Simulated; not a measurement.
# ThS (Fm-3m): relaxation of cell and atoms with r2SCAN+rVV10

Aim: the relaxation of cell and atoms of ThS with r2SCAN+rVV10.

Everything below comes from runs of the program. Logs are shortened: lines on timing, memory, paths and dates and some standing lists are left out, and cuts for length are marked.

## (1) The crystal as given

The structure is cubic, space group Fm-3m (No. 225). The conventional cell has a = 5.682 Å, b = 5.682 Å, c = 5.682 Å, α = 90.00°, β = 90.00°, γ = 90.00°. Th (site symmetry m-3m) is surrounded by 6 S at 2.84 Å. S (site symmetry m-3m) is surrounded by 6 Th at 2.84 Å.

## (2) Relaxation of cell and atoms, r2SCAN+rVV10

File input.yaml:

```yaml
crystal:
  lattice:
    - [0.0, 2.841, 2.841]
    - [2.841, 0.0, 2.841]
    - [2.841, 2.841, 0.0]
  atoms:
    - { symbol: Th, position: [0.0, 0.0, 0.0] }
    - { symbol: S, position: [0.5, 0.5, 0.5] }
hamiltonian:
  xc: r2scan
  pseudopotentials: { kind: paw }
  dispersion: rvv10
kpoints:
  mp_grid: { grid: [8, 8, 8] }
scf:
  occupations: { method: fermi_dirac, width: 0.05 }
output:
  forces: true
  stress: true
  eigenvalues: true
  write_density: true
  write_potential: true
  elf: true
  volumetric_format: npy
relax:
  f_tol: 0.01
  max_steps: 40
  cell: { stress_tol: 0.05 }
```

Potentials or basis: built-in PAW.

Launch:

```
$ dft run input.yaml --threads 2 --pin off --max-ram 5632MiB --backend cpu --events-out ev --progress --plain --runs-dir out
```

The log of the run:

```text
Warning: RAYON_NUM_THREADS=2 ignored (pool sized by the plan → 2); use --threads N
Engine: dft, aarch64-unknown-linux-gnu
Pseudopotentials: kind: paw
Pseudopotential: Th, paw, valence charge 12, recommended cutoff 500 eV (meta_gga), Th.paw
Pseudopotential: S, paw, valence charge 6, recommended cutoff 500 eV (meta_gga), S.paw
Functional definition: r2SCAN+rVV10
  parameter k0 = 0.174
  parameter k1 = 0.065
  parameter a1 = 4.9479
  exchange = r2scan_x(k0 = k0, k1 = k1, a1 = a1)
  correlation = r2scan_c + rvv10(11.95, 0.0093)
Crystal: 2 atoms, lattice volume = 45.861 Å³
Basis set: ecut = 500 eV, 1211 PW (Γ), exchange–correlation on 144×144×144 points (64 copies of the dense FFT grid, shifted against one another)
Bands: 13, of which v1, the nominal top of the filled ones, is band 9 counted from 1 (8 counted from 0)
Symmetry: 48 space group operations
Space group: Fm-3m (ITA 225), of the structure as read, at distance tolerance 3.6e-5 Å
k-points: 29 of 512
Non-local potential: Th, projectors of the file, l = 0: 3, l = 1: 2, l = 2: 2, l = 3: 3
Non-local potential: S, projectors of the file, l = 0: 2, l = 1: 2, l = 2: 2
PAW form: soft (Blöchl's): semilocal exchange-correlation on the pseudo side does not see the compensation charge
rVV10 density: all electrons in the spheres
PAW frozen core: Th, regenerated for the run's functional (the file was generated under x = pbe(κ = 0.804, μ = 0.2195149727645171), c = pbe(β = 0.06672455060314922))
PAW frozen core: S, regenerated for the run's functional (the file was generated under x = pbe(κ = 0.804, μ = 0.2195149727645171), c = pbe(β = 0.06672455060314922))
PAW one-centre angular grid: Th, 974 points (default); XC on 160 Gauss nodes
PAW one-centre angular grid: S, 302 points (default); XC on 160 Gauss nodes
Initial density: superposition of atomic densities (neutral atoms: chi_scale 0, normalization atom), corrected by the library's trained network
Initial wavefunctions: pseudopotential atomic-orbital guess
Functional: x = r2scan, c = r2scan + rvv10(b = 11.95, C = 0.0093); τ floored in thin density (d = 2e-4 eV/Å³)
SCF iter   1: F=—  HF=-14150.406037 eV  |F-HF|=—  |Δ(HF+E_count)|=         —  Δρ=8.64e-3  dr2=4.86e-2  dr2_τ=1.53e-2  ethr=1.77e-3  ⟨swp⟩=5.3  Hψ=2028  notcnv=0
preconditioner: auto → Kerker (q_TF=auto, 2.335 Å⁻¹)  [metal: Δε(μ)=0.018 eV  Ē_g=12.776 eV  σ=0.050 eV  W_gap=0.09  n_scr=14 (ndim 8)  ℏωp=21.9 eV  f_vac=0.000  D(μ)=2.01/eV (n_scr^D=14)]
SCF iter   2: F=—  HF=-14150.477383 eV  |F-HF|=—  |Δ(HF+E_count)|=   7.13e-2  Δρ=4.66e-3  dr2=1.46e-2  dr2_τ=6.48e-4  ethr=2.70e-4  ⟨swp⟩=2.2  Hψ=965  notcnv=0
SCF iter   3: F=—  HF=-14150.474659 eV  |F-HF|=—  |Δ(HF+E_count)|=   2.72e-3  Δρ=1.01e-3  dr2=3.15e-4  dr2_τ=9.46e-5  ethr=8.09e-5  ⟨swp⟩=2.7  Hψ=732  notcnv=0
SCF iter   4: F=—  HF=-14150.474810 eV  |F-HF|=—  |Δ(HF+E_count)|=   1.51e-4  Δρ=3.73e-4  dr2=4.16e-5  dr2_τ=2.84e-6  ethr=1.75e-6  ⟨swp⟩=2.3  Hψ=583  notcnv=0
SCF iter   5: F=—  HF=-14150.474842 eV  |F-HF|=—  |Δ(HF+E_count)|=   3.21e-5  Δρ=7.68e-5  dr2=2.54e-6  dr2_τ=5.81e-8  ethr=2.31e-7  ⟨swp⟩=2.8  Hψ=655  notcnv=0
SCF iter   6: F=—  HF=-14150.474845 eV  |F-HF|=—  |Δ(HF+E_count)|=   2.11e-6  Δρ=1.72e-5  dr2=1.65e-7  dr2_τ=5.04e-9  ethr=1.41e-8  ⟨swp⟩=2.8  Hψ=619  notcnv=0
SCF iter   7: F=-14150.474845 eV  HF=-14150.474845 eV  |F-HF|=8.34e-9  |Δ(HF+E_count)|=   1.20e-7  Δρ=3.28e-6  dr2=5.19e-9  dr2_τ=4.01e-10  ethr=5.56e-10  ⟨swp⟩=10.4  Hψ=2961  notcnv=0
[... 53 lines left out ...]
SCF iter   4: F=—  HF=-14150.477987 eV  |F-HF|=—  |Δ(HF+E_count)|=  2.66e-10  Δρ=3.06e-7  dr2=5.05e-11  dr2_τ=1.48e-12  ethr=1.00e-12  ⟨swp⟩=2.0  Hψ=622  notcnv=0
SCF iter   5: F=-14150.477987 eV  HF=-14150.477987 eV  |F-HF|=0.00e0  |Δ(HF+E_count)|=  9.82e-11  Δρ=9.98e-8  dr2=4.38e-12  dr2_τ=6.18e-13  ethr=1.00e-12  ⟨swp⟩=7.0  Hψ=1929  notcnv=0
SCF 5 converged in 5 iterations: F = -14150.477987 eV  dr2 = 4.38e-12
relax step   5: F+E_penalty+E_count = -14150.47798708 eV  Δ(F+E_penalty+E_count) = -1.562e-4 eV  max|allowed force component| = 3.879e-30 eV/Å  Δτ_max = 0.0000 Å  P = -0.001 GPa  Ω = 46.463 Å³  stress off target by 9.12e-4 GPa  SCF on the basis re-selected at this cell (its energy is not comparable with the rows above)  (5 SCF iters)
basis re-selected at this cell: Δ(F+E_penalty+E_count) = -1.562e-4 eV, ΔP = +0.001 GPa vs the last step (what re-selecting the basis moved, of the pressure what is left beyond the Pulay correction that the steps carried, after the strain that the cell walked since its last selection, with what the two solves' SCF thresholds leave and, on support functions, any second-order correction that the steps lacked; it is no measure of the basis error at this ecutwfc). This SCF's stress stands 9.12e-4 GPa from its target on what of the cell is left free (relax.cell.stress_tol is 5.00e-2 GPa) and its largest allowed force component is 3.88e-30 eV/Å (relax.f_tol is 1.00e-2 eV/Å): within both
SCF converged after 5 iterations
Free energy (F): -14150.477987 eV
Harris-Foulkes:  -14150.477987 eV  (|F-HF|=0.00e0)
Internal energy: -14150.462388 eV  (E = F + TS)
E sigma→0 (E₀):  -14150.470188 eV
Entropy (-TS):   -0.015599 eV (-7.799 meV/atom)
Fermi energy:    15.140200 eV
--- Per-component energies (eV) ---
  E_band       = 11.826673
  E_kinetic    = 336.629289
  E_local      = -387.767538  (includes V_loc(G=0)·N_el)
  E_nonlocal   = 185.836578
  E_hartree    = 101.877028
  E_xc         = -462.144936
  E_vxc        = -291.875188  (∫ρ·V_xc dr)
  E_paw        = -12685.759328  (= ΣΔE_a)
  E_vpaw       = -48.888713  (= ΣTr[D̂ρ^β])
  E_aug_tail   = 0.000001  (compensation charges beyond the density's cutoff)
  E_vtau       = 14.138203  (kinetic-family band-sum trace: ∫τ·v_τ [+ j·A + Jᵃ·Aᵃ] dr)
  E_ewald      = -1239.171515
  E_core_change = 0.038032  (= ΣΔE_core)
  E_smearing   = -0.015599  (= −TS)
  E_closure    = 0.000000  (closes the sum)
  Σ components = -14150.477987   (vs F -14150.477987, Δ=0.00e0)
--- Forces (eV/Å), atoms counted from 1 ---
  atom   1  Th    -0.00000000     0.00000000     0.00000000
  atom   2  S      0.00000000    -0.00000000    -0.00000000
  max |Σ_I F_I| component: 7.49e-30 eV/Å
--- Stress (GPa, compression-positive) ---
       -0.000912      -0.000000      -0.000000
       -0.000000      -0.000912      -0.000000
       -0.000000      -0.000000      -0.000912
  P = ⅓ Tr σ = -0.0009 GPa (-0.009 kbar)
--- Band table (eV; the first three rows and the last of 29) ---
  k-point 0: bands = ["-25.9877", "-3.3366", "-3.3366", "-3.3366", "-0.6130", "10.5933", "10.5933", "10.5933", "14.6155", "14.6155", "14.6155", "15.8741", "15.8741"]
  k-point 1: bands = ["-25.9778", "-3.7245", "-3.3484", "-3.3484", "-0.1574", "10.0272", "10.2757", "10.2757", "14.3901", "14.8487", "14.8487", "16.2910", "16.2910"]
  k-point 2: bands = ["-25.9539", "-4.3977", "-3.3767", "-3.3767", "0.6917", "8.9523", "9.6661", "9.6661", "14.4558", "15.4512", "15.4512", "16.9389", "16.9389"]
  k-point 28: bands = ["-25.8984", "-4.0843", "-4.0740", "-4.0740", "0.4575", "8.9548", "10.5976", "10.5976", "14.7105", "14.7105", "17.0960", "17.0960", "17.1736"]
--- Relaxed structure (4 steps of the walk, 3 accepted, 1 SCFs on fresh bases) ---
  F+E_penalty+E_count = -14150.47798708 eV   max|allowed force component| = 3.879e-30 eV/Å   (the final SCF, on the basis selected at the relaxed cell)
  cell:  # Å, volume = 46.4629 Å³
    - [4.076297626316472e-34, 2.8533750635857538, 2.8533750635857538]
    - [2.8533750635857538, -4.585834829606032e-34, 2.8533750635857538]
    - [2.8533750635857538, 2.8533750635857538, 2.547686016447795e-34]
  atoms:
    - { symbol: Th, position: [-1.7420793755138055e-47, 1.5975750955172688e-47, 2.063199997728332e-47] }
    - { symbol: S, position: [0.5, 0.5, 0.5] }
```

v_z.tsv:

```text
# z_ang	v_es[eV]	v_tot[eV]
# format = dft-planar-average/11
# xc	r2scan
# density_cutoff_ev	2500
# datasets	Th=:simpson_from_first_knot:soft:shift=0	S=:simpson_from_first_knot:soft:shift=0
# lattice	0.000000000	2.853375064	2.853375064
# lattice	2.853375064	-0.000000000	2.853375064
# lattice	2.853375064	2.853375064	0.000000000
# sites	2
# site	90	0.000000000	0.000000000	-0.000000000
# site	16	2.853375064	2.853375064	2.853375064
0.000000	-2.503590e0	-1.604291e1
0.112091	-2.323381e0	-1.578928e1
0.224182	-1.787284e0	-1.508010e1
0.336273	-9.107143e-1	-1.399138e1
0.448365	2.747244e-1	-1.254147e1
0.560456	1.713808e0	-1.079738e1
[... 28 lines left out ...]
3.811099	-1.787284e0	-1.508010e1
3.923191	-2.323381e0	-1.578928e1
```

Run time: 16 s. Hardware: 2 threads of Arm Neoverse V2, shared host; peak memory 0.56 GiB.

What came out:

```
Free energy                            : -14150.4780 eV
Relaxed volume                         : 23.23 Å³/atom
Relaxed cell                           : a = 4.035 Å, b = 4.035 Å, c = 4.035 Å, α = 60.00°, β = 60.00°, γ = 60.00°
Space group after relaxing (to 0.05 Å) : Fm-3m (No. 225)
Energy gained by relaxing              : 1.6 meV/atom
Ionic steps                            : 4
Pressure after relaxing                : 0.0 GPa
Band gap on the k mesh                 : none (metal or under the smearing width)
```

Step by step:
```tsv
step	energy change (eV)	largest force (eV/Å)	volume (Å³)
1	0.0000	0.0000	45.86
2	-0.0030	0.0000	46.50
3	-0.0030	0.0000	46.46
4	-0.0031	0.0000	46.46
```

Final structure:
```
Th S
1.0
     0.00000    2.85338    2.85338
     2.85338    0.00000    2.85338
     2.85338    2.85338    0.00000
Th S
1 1
Direct
  0.00000 0.00000 0.00000
  0.50000 0.50000 0.50000
```

Levels at points of the mesh, in eV from the Fermi level:
```
             k point  band 5  band 6  band 7  band 8  band 9  band 10  band 11  band 12  band 13
  (0.00, 0.00, 0.00)  -15.75   -4.55   -4.55   -4.55   -0.52    -0.52    -0.52     0.73     0.73
 (0.00, 0.00, -0.50)  -13.46   -7.42   -6.13   -6.13    0.50     1.27     1.27     2.19     2.19
(0.00, -0.50, -0.50)  -15.55   -4.29   -4.29   -4.24   -3.06     1.73     1.82     2.13     2.13
```

Caveat: the magnetic or orbital state may not be the lowest; the plane-wave basis is chosen anew once the cell has moved, so the energies of steps on either side of that aren't comparable; spin-orbit coupling is left out, which moves the levels of the heavy elements; pairwise dispersion overbinds metals, which lowers pressure and volume; the PAW data sets come from PBE, with cores solved anew for the run's functional, which leaves a small shift of forces and pressure. Zero-point motion and thermal expansion aren't in these numbers.
